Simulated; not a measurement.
**SnP, one cell by several methods**

```
Sn P
1.0
    -1.91550    1.91550    2.98150
     1.91550   -1.91550    2.98150
     1.91550    1.91550   -2.98150
Sn P
1 1
Direct
  0.00000 0.00000 0.00000
  0.42800 0.42800 0.00000
```

Atoms are numbered in the order listed.

Conventional cell: a = 3.831 Å, b = 3.831 Å, c = 5.963 Å, α = 90.00°, β = 90.00°, γ = 90.00°. Around Sn (atom 1) lie 5 P at 2.55 to 2.74 Å. P (atom 2) has 5 Sn at 2.55 to 2.74 Å as nearest neighbours.

The cell is COD entry 4343767, as deposited and not checked against the literature; nothing was relaxed.

All numbers are computed: DFT, PBE, PAW with the program's default frozen-core files, fully relativistic files with spin-orbit coupling; DFT, PBE, all-electron LAPW, Dirac equation with spin-orbit coupling.

For PAW: a Γ-centred 13×13×13 k mesh, Fermi–Dirac smearing of 0.05 eV, cutoff 420 eV, no spin polarisation. LAPW targets a basis error of 0.5 meV/atom. The runs share mesh, smearing and spin set-up. Plane-wave (PAW) pressures include the program's estimate of the Pulay term.

Stress and pressure are positive in compression.

Levels count from the Fermi level.

```tsv
quantity	PAW	LAPW
pressure (GPa)	3.16	3.15
stress xx (GPa)	2.08	2.08
stress zz (GPa)	5.31	5.29
force on Sn1, z (eV/Å)	-0.399	-0.397
force on P2, z (eV/Å)	0.399	0.397
highest filled level at Γ (eV)	-1.124	-1.124
lowest empty level at Γ (eV)	4.040	4.041
highest filled level at S0 (eV)	-0.390	-0.390
lowest empty level at S0 (eV)	4.449	4.449
```

PAW's pressure differs from the LAPW value by about 0.01 GPa or less.

Cost: of two timed runs behind this (inputs of 2 atoms), the shorter needed 95 s of wall time and the longer 7.7 min, on one thread of Arm Neoverse V1. Launch command: `dft run input.yaml --threads 1 --pin off --max-ram 2048MiB --backend cpu --events-out ev --progress --plain --runs-dir out`. The hosts were shared, and the program was a development build.
